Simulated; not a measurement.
**Sensitivity of the gradients in YPO4 to the input**

This input was run with an electronic-structure code:

```yaml
crystal:
  lattice:
    - [-3.431, 3.431, 3.087]
    - [3.431, -3.431, 3.087]
    - [3.431, 3.431, -3.087]
  atoms:
    - { symbol: "Y", position: [0.0, 0.0, 0.0] }
    - { symbol: "Y", position: [0.75, 0.25, 0.5] }
    - { symbol: P, position: [0.5, 0.5, 0.0] }
    - { symbol: P, position: [0.25, 0.75, 0.5] }
    - { symbol: O, position: [0.5171533062, 0.3411850958, 0.1759682105] }
    - { symbol: O, position: [0.0911850958, 0.4152168853, 0.3240317895] }
    - { symbol: O, position: [0.1652168853, 0.3411850958, 0.8240317895] }
    - { symbol: O, position: [0.0911850958, 0.7671533062, 0.6759682105] }
    - { symbol: O, position: [0.2328466938, 0.9088149042, 0.3240317895] }
    - { symbol: O, position: [0.6588149042, 0.4828466938, 0.8240317895] }
    - { symbol: O, position: [0.5847831147, 0.9088149042, 0.6759682105] }
    - { symbol: O, position: [0.6588149042, 0.8347831147, 0.1759682105] }
kpoints:
  mp_grid: { grid: [4, 4, 4] }
scf:
  occupations: { method: fermi_dirac, width: 0.02 }
hamiltonian:
  xc: pbe
  pseudopotentials: { kind: paw }
output:
  forces: true
  stress: true
  populations: true
  efg: { quadrupole_moments_barn: { O: -0.02558 }, contact_densities: true }
basis:
  ecutrho_ratio: 6
```

```sh
dft run input.yaml --threads 1 --pin off --max-ram 2560MiB --backend cpu --events-out ev --progress --plain --runs-dir out
```

It converged. Of its output the block on the nuclei alone is shown, without the SCF iterations, energies, forces and stress (one atom of each set):

```
--- PAW observables at the nuclei: V_zz in 10²¹ V/m², potentials from the cell's mean, atoms counted from 1 ---
  atom   1  Y  V_zz =    -0.510153   η = 0.0000   by run symmetry: allowed
            electrostatic potential = -5713.814394 V   contact ρ = 443888.648456 e/Å³
  atom   3  P  V_zz =    -0.873088   η = 0.0000   by run symmetry: allowed
            electrostatic potential = -1491.653248 V   contact ρ = 16007.579208 e/Å³
  atom   5  O  V_zz =    +9.416259   η = 0.1518   by run symmetry: allowed   C_q = -5.8242 MHz
            electrostatic potential = -623.408525 V   contact ρ = 2155.802238 e/Å³
```

(1) Can these gradients be trusted, and how do they compare with a run on standard settings?

## Answers

(1) They agree with the standard run. Against the standard input the change is `basis.ecutrho_ratio`: not typed → 6; `kpoints.mp_grid.grid`: [5, 5, 5] → [4, 4, 4]. A site carries the number of its first atom; V_zz in 10²¹ V/m².

```
site  atom  V_zz standard  η standard  V_zz here  η here
   Y     1          -0.51        0.00      -0.51    0.00
   P     3          -0.87        0.00      -0.87    0.00
   O     5           9.41        0.15       9.42    0.15
```

No V_zz moves by more than 0.01. In the changed run the k-mesh is coarser than the standard one, yet the gradients stay close to the reference.

On the reference run: Without spin–orbit coupling (the program notes it for Y) the gradients can shift by some per cent, and by up to a factor of two, as the program warns. The database positions were far from equilibrium, so the relaxed structure may not be the compound's real one.

Of two timed runs behind this (inputs of 12 atoms), the shorter took 9 s of wall time and the longer 36 s, on one thread of Arm Neoverse V2. The hosts were shared, and the program was a development build.
